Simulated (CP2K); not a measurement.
Runs of CP2K 2026.2 on SnS2 (Berndtite-2T). It takes space group P-3m1 (No. 164, trigonal). The conventional cell has a = 3.639 Å, b = 3.639 Å, c = 5.868 Å, α = 90.00°, β = 90.00°, γ = 120.00°. Sn (site symmetry -3m) has 6 S at 2.56 Å as nearest neighbours. S (site symmetry 3m) is surrounded by 3 Sn at 2.56 Å. 

```tsv
level	potentials or basis	spin	k points reduced by the point group	CUTOFF of the grids	soc after scf	gap on the mesh (eV)	pressure (GPa)	largest force (eV/Å)
r2SCAN	GTH_POTENTIALS Sn GTH-PBE-q4, S GTH-PBE-q6; DZVP-MOLOPT-SR-GTH basis	off	yes	675 Ry	-	1.58	4.5	0.32
PBE	GTH_SOC_POTENTIALS Sn GTH-PBE-q4, S GTH-PBE-q6; DZVP-MOLOPT-SR-GTH basis	SOC, no magnetisation	-	450 Ry	yes	-	5.8	0.47
PBE	GTH_POTENTIALS Sn GTH-PBE-q4, S GTH-PBE-q6; DZVP-MOLOPT-SR-GTH basis	off	yes	450 Ry	-	(a)	5.8	0.47
r2SCAN	GTH_SOC_POTENTIALS Sn GTH-PBE-q4, S GTH-PBE-q6; DZVP-MOLOPT-SR-GTH basis	SOC, no magnetisation	-	675 Ry	yes	-	4.5	0.32
```

Alike in all rows: task band structure; cell as given; k mesh 8 × 8 × 5; smearing fermi-dirac 0.05 eV.

Fill in the values left out.

(a) 1.34.

Caveats: the basis of atomic orbitals isn't converged, which shifts pressures, moduli and gaps; the potentials were made for another functional, which shifts forces and pressure (some runs); spin-orbit coupling is left out, which moves the levels of the heavy elements (some runs); this functional lacks dispersion, which binds the layers, so the pressure and a relaxed spacing across them are unreliable (some runs).

A k mesh can miss the band edges, and rows without SOC leave out spin-orbit coupling on Sn.

Wall time of the runs with 3 atoms in the input: PBE band structure, 14 s; PBE band structure with spin-orbit coupling, 19 s; r2SCAN band structure, 43 s; r2SCAN band structure with spin-orbit coupling, 47 s. They ran on one thread of Arm Neoverse V2. Launch command: `OMP_NUM_THREADS=1 cp2k.psmp -i sns2_bands.inp -o sns2_bands.out`. This isn't a like-for-like benchmark. The hosts were shared with other jobs.
